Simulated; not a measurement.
# W2C: squeezing one contact

One table from this session's results is given with a row withheld; the runs are named, their logs left out.

Program: an electronic-structure code. Level of theory: DFT PBE, with the methods named in each step. These are calculated values, not measurements.

3 further runs of the same task are left out: 3 that didn't finish.

## Starting point

The structure is trigonal, space group P-3m1 (No. 164). Conventional cell: a = 3.070 Å, b = 3.070 Å, c = 4.678 Å, α = 90.00°, β = 90.00°, γ = 120.00°. Around W (site symmetry 3m) lie 3 C at 2.13 Å. C (site symmetry -3m) is surrounded by 6 W at 2.13 Å.

As a file:

```xyz
3
Lattice="3.0700 0.0000 0.0000 -1.5350 2.6587 0.0000 0.0000 0.0000 4.6784" Properties=species:S:1:pos:R:3 pbc="T T T"
W     0.0000    1.7725    3.4917
W     1.5350    0.8862    1.1868
C     0.0000    0.0000    0.0000
```

Atoms are numbered in the order of the input: W1, W2, C3.

The first run:

Contents of input.yaml:

```yaml
crystal:
  lattice:
    - [3.070045642, 0.0, 0.0]
    - [-1.535022821, 2.6587375167, 0.0]
    - [0.0, 0.0, 4.678428]
  atoms:
    - { symbol: W, position: [0.3333333333, 0.6666666667, 0.746331] }
    - { symbol: W, position: [0.6666666667, 0.3333333333, 0.253669] }
    - { symbol: C, position: [0.0, 0.0, 0.0] }
kpoints:
  mp_grid: { grid: [11, 11, 7] }
scf:
  occupations: { method: fermi_dirac, width: 0.05 }
hamiltonian:
  xc: pbe
  pseudopotentials: { kind: paw }
output:
  forces: true
  stress: true
  eigenvalues: true
  efg: { contact_densities: true }
  populations: true
```

On the command line:

```sh
> dft run input.yaml --threads 1 --pin off --max-ram 3072MiB --backend cpu --events-out ev --progress --plain --runs-dir out
```

Among the steps run: Shortest bond scaled by 1, PAW; Shortest bond scaled by 1.1, PAW; Shortest bond scaled by 0.76, PAW; Shortest bond scaled by 0.7, PAW; Shortest bond scaled by 0.64, PAW; Shortest bond scaled by 0.64, PAW (level accurate).

One of the session's tables, all rows but one given; the rest of the session is left out.

| method | length (Å) | F from the given length (eV/cell) | force along the bond (eV/Å) | pressure (GPa) | largest force (eV/Å) |
| --- | --- | --- | --- | --- | --- |
| PAW | 1.365 | 11.212 | 51.699 | 100.54 | 52.632 |
| PAW | 1.493 | 6.062 | 30.480 | 61.89 | 31.106 |
| PAW | 1.621 | ? | ? | ? | ? |
| PAW | 2.133 | 0.000 | -0.027 | -1.94 | 0.098 |
| PAW | 2.346 | 0.213 | -1.847 | -1.24 | 2.206 |
| PAW (level accurate) | 1.365 | – | 51.308 | 99.61 | 52.248 |

Estimate the missing values for PAW, 1.621.

**Answer.** F from the given length (eV/cell): 3.066; force along the bond (eV/Å): 17.412; pressure (GPa): 35.37; largest force (eV/Å): 17.755.

Limits of these values: Warnings in the runs' records: gradients without spin orbit.

Timing: 6 timed runs behind this (inputs of 3 atoms) took 5.9 s to 2.1 min of wall time each (median 23 s), on one thread of Arm Neoverse V1. The hosts were shared, and the program was a development build.
